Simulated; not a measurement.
# ZnH₂S₂O₈: 67Zn nuclear quadrupole resonance

Cell: a Materials Project structure (computed, not necessarily an observed phase), taken as it stands.

```cif
data_ZnH2S2O8
_symmetry_space_group_name_H-M 'P2_1/c'
_symmetry_Int_Tables_number 14
_cell_length_a 4.9761
_cell_length_b 8.3772
_cell_length_c 8.3146
_cell_angle_alpha 90.000
_cell_angle_beta 117.131
_cell_angle_gamma 90.000
loop_
_atom_site_label
_atom_site_type_symbol
_atom_site_symmetry_multiplicity
_atom_site_Wyckoff_symbol
_atom_site_fract_x
_atom_site_fract_y
_atom_site_fract_z
Zn Zn 2 a 0.0000 0.5000 0.5000
H H 4 e 0.5565 0.9794 0.3432
S S 4 e 0.3387 0.6765 0.2797
O11 O 4 e 0.0840 0.6230 0.3084
O13 O 4 e 0.6970 0.1546 0.7788
O17 O 4 e 0.6332 0.8496 0.9373
O21 O 4 e 0.6697 0.4164 0.8860
```

One atom of each set is listed.

Level of theory: DFT, PBE, plane waves and PAW, scalar-relativistic, 420 eV cutoff, Γ-centred 6×3×4 k-points, Fermi–Dirac smearing 0.02 eV.

67Zn: I = 5/2, Q = 122.0 mb (year-2017 value). Static lattice, zero field.

**Question.** Predict the zero-field 67Zn lines of each site.

**Answer.** For I = 5/2 and η = 0 the lines are 3|C_Q|/20 and twice that; η pulls their ratio below 2.

| site | atoms | V_zz (10²¹ V/m²) | C_Q (MHz) | η | line frequencies (MHz) |
| --- | --- | --- | --- | --- | --- |
| Zn | 2 | 3.21 | 9.48 | 0.11 | 1.44, 2.84 |

The largest force is 0.3 eV/Å, so the atoms aren't at the calculated equilibrium and relaxing them would move these values.

The run took 74 s of wall time (74 s of CPU time) and 0.93 GiB at its peak, on 1 thread of Arm Neoverse V2 (aarch64; 8 cores open to the job, memory cap 2.5 GiB, no GPU), a shared host with a load of 0.6 a core.
